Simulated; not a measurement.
Bands of LaPt$_{2}$

```
La Pt
1.0
     0.00000    3.88700    3.88700
     3.88700    0.00000    3.88700
     3.88700    3.88700    0.00000
La Pt
2 4
Direct
  0.50000 0.50000 0.50000
  0.75000 0.75000 0.75000
  0.12500 0.12500 0.12500
  0.62500 0.12500 0.12500
  0.12500 0.12500 0.62500
  0.12500 0.62500 0.12500
```

Atom numbers follow the list: La1, La2, Pt3, Pt4, Pt5, Pt6.

The geometry is COD entry 2310886, unchecked; take it as a test cell.

No spin–orbit coupling, which matters for the heavy atoms here.

Level of theory: DFT, PBE, all-electron LAPW, scalar-relativistic.

Numerical set-up: a Γ-centred 8×8×8 k mesh, Fermi–Dirac smearing of 0.05 eV, basis error target 0.5 meV/atom, no spin polarisation.

Points in fractions of the reciprocal vectors of this cell: Γ (0, 0, 0), X (0.5, 0, 0.5), U (0.625, 0.25, 0.625), K (0.375, 0.375, 0.75), L (0.5, 0.5, 0.5), W (0.5, 0.25, 0.75). The path joins them by straight lines in the order Γ–X–U–K–Γ–L–W–X; legs that retrace an earlier one aren't tabulated. Energies are in eV from the Fermi level.

Task: Metal or insulator at this level of theory?

Result: No gap opens: metallic or semimetallic.

Task: Tabulate bands 110 to 116, counted from the lowest band of the run, along the path.

Result: 
```json
{"k (1/Å)": "0.00", "point": "Γ", "band 110": "-1.50", "band 111": "0.09", "band 112": "0.09", "band 113": "0.09", "band 114": "0.23", "band 115": "0.23", "band 116": "0.23"}
{"k (1/Å)": "0.20", "point": "", "band 110": "-0.99", "band 111": "-0.61", "band 112": "-0.61", "band 113": "-0.43", "band 114": "-0.28", "band 115": "0.30", "band 116": "0.72"}
{"k (1/Å)": "0.40", "point": "", "band 110": "-1.33", "band 111": "-1.32", "band 112": "-1.32", "band 113": "-0.71", "band 114": "0.19", "band 115": "0.66", "band 116": "0.88"}
{"k (1/Å)": "0.61", "point": "", "band 110": "-1.82", "band 111": "-1.82", "band 112": "-1.61", "band 113": "-0.46", "band 114": "0.55", "band 115": "1.04", "band 116": "1.04"}
{"k (1/Å)": "0.81", "point": "X", "band 110": "-1.94", "band 111": "-1.88", "band 112": "-1.88", "band 113": "0.18", "band 114": "0.18", "band 115": "1.16", "band 116": "1.16"}
{"k (1/Å)": "0.88", "point": "", "band 110": "-1.96", "band 111": "-1.87", "band 112": "-1.78", "band 113": "0.14", "band 114": "0.22", "band 115": "1.15", "band 116": "1.18"}
{"k (1/Å)": "0.95", "point": "", "band 110": "-2.02", "band 111": "-1.84", "band 112": "-1.65", "band 113": "0.05", "band 114": "0.34", "band 115": "1.12", "band 116": "1.24"}
{"k (1/Å)": "1.02", "point": "", "band 110": "-2.13", "band 111": "-1.79", "band 112": "-1.52", "band 113": "-0.08", "band 114": "0.51", "band 115": "1.09", "band 116": "1.33"}
{"k (1/Å)": "1.09", "point": "U", "band 110": "-2.28", "band 111": "-1.74", "band 112": "-1.37", "band 113": "-0.23", "band 114": "0.69", "band 115": "1.06", "band 116": "1.44"}
{"k (1/Å)": "1.22", "point": "", "band 110": "-2.28", "band 111": "-1.67", "band 112": "-1.25", "band 113": "-0.25", "band 114": "0.64", "band 115": "1.07", "band 116": "1.30"}
{"k (1/Å)": "1.34", "point": "", "band 110": "-2.23", "band 111": "-1.62", "band 112": "-1.15", "band 113": "-0.21", "band 114": "0.52", "band 115": "1.08", "band 116": "1.21"}
{"k (1/Å)": "1.47", "point": "", "band 110": "-2.28", "band 111": "-1.67", "band 112": "-1.25", "band 113": "-0.25", "band 114": "0.64", "band 115": "1.07", "band 116": "1.30"}
{"k (1/Å)": "1.59", "point": "K", "band 110": "-2.28", "band 111": "-1.74", "band 112": "-1.37", "band 113": "-0.23", "band 114": "0.69", "band 115": "1.06", "band 116": "1.44"}
{"k (1/Å)": "1.80", "point": "", "band 110": "-2.16", "band 111": "-1.58", "band 112": "-0.90", "band 113": "-0.62", "band 114": "0.85", "band 115": "1.03", "band 116": "1.31"}
{"k (1/Å)": "2.02", "point": "", "band 110": "-1.43", "band 111": "-1.28", "band 112": "-0.87", "band 113": "-0.59", "band 114": "0.30", "band 115": "0.78", "band 116": "0.99"}
{"k (1/Å)": "2.23", "point": "", "band 110": "-0.92", "band 111": "-0.63", "band 112": "-0.61", "band 113": "-0.41", "band 114": "-0.30", "band 115": "0.28", "band 116": "0.73"}
{"k (1/Å)": "2.45", "point": "Γ", "band 110": "-1.50", "band 111": "0.09", "band 112": "0.09", "band 113": "0.09", "band 114": "0.23", "band 115": "0.23", "band 116": "0.23"}
{"k (1/Å)": "2.62", "point": "", "band 110": "-1.24", "band 111": "-0.53", "band 112": "-0.37", "band 113": "-0.37", "band 114": "-0.13", "band 115": "0.23", "band 116": "0.68"}
{"k (1/Å)": "2.80", "point": "", "band 110": "-1.50", "band 111": "-1.50", "band 112": "-0.28", "band 113": "-0.05", "band 114": "-0.05", "band 115": "0.23", "band 116": "0.85"}
{"k (1/Å)": "2.97", "point": "", "band 110": "-1.69", "band 111": "-1.69", "band 112": "0.02", "band 113": "0.13", "band 114": "0.13", "band 115": "0.23", "band 116": "1.18"}
{"k (1/Å)": "3.15", "point": "L", "band 110": "-1.69", "band 111": "-1.69", "band 112": "0.06", "band 113": "0.06", "band 114": "0.23", "band 115": "0.33", "band 116": "1.62"}
{"k (1/Å)": "3.29", "point": "", "band 110": "-1.75", "band 111": "-1.69", "band 112": "-0.29", "band 113": "0.08", "band 114": "0.25", "band 115": "0.47", "band 116": "1.47"}
{"k (1/Å)": "3.43", "point": "", "band 110": "-2.03", "band 111": "-1.68", "band 112": "-0.80", "band 113": "-0.22", "band 114": "0.59", "band 115": "0.79", "band 116": "1.27"}
{"k (1/Å)": "3.57", "point": "", "band 110": "-2.23", "band 111": "-1.62", "band 112": "-1.15", "band 113": "-0.21", "band 114": "0.52", "band 115": "1.08", "band 116": "1.21"}
{"k (1/Å)": "3.72", "point": "W", "band 110": "-2.28", "band 111": "-1.44", "band 112": "-1.44", "band 113": "0.12", "band 114": "0.12", "band 115": "1.23", "band 116": "1.23"}
{"k (1/Å)": "3.82", "point": "", "band 110": "-2.25", "band 111": "-1.51", "band 112": "-1.51", "band 113": "0.15", "band 114": "0.15", "band 115": "1.21", "band 116": "1.21"}
{"k (1/Å)": "3.92", "point": "", "band 110": "-2.17", "band 111": "-1.64", "band 112": "-1.64", "band 113": "0.18", "band 114": "0.18", "band 115": "1.19", "band 116": "1.19"}
{"k (1/Å)": "4.02", "point": "", "band 110": "-2.05", "band 111": "-1.78", "band 112": "-1.78", "band 113": "0.18", "band 114": "0.18", "band 115": "1.17", "band 116": "1.17"}
{"k (1/Å)": "4.12", "point": "X", "band 110": "-1.94", "band 111": "-1.88", "band 112": "-1.88", "band 113": "0.18", "band 114": "0.18", "band 115": "1.16", "band 116": "1.16"}
```

Cost: the run behind this (6 atoms in its input) needed 3.2 min of wall time on 2 threads (processor not recorded). The program was a development build.
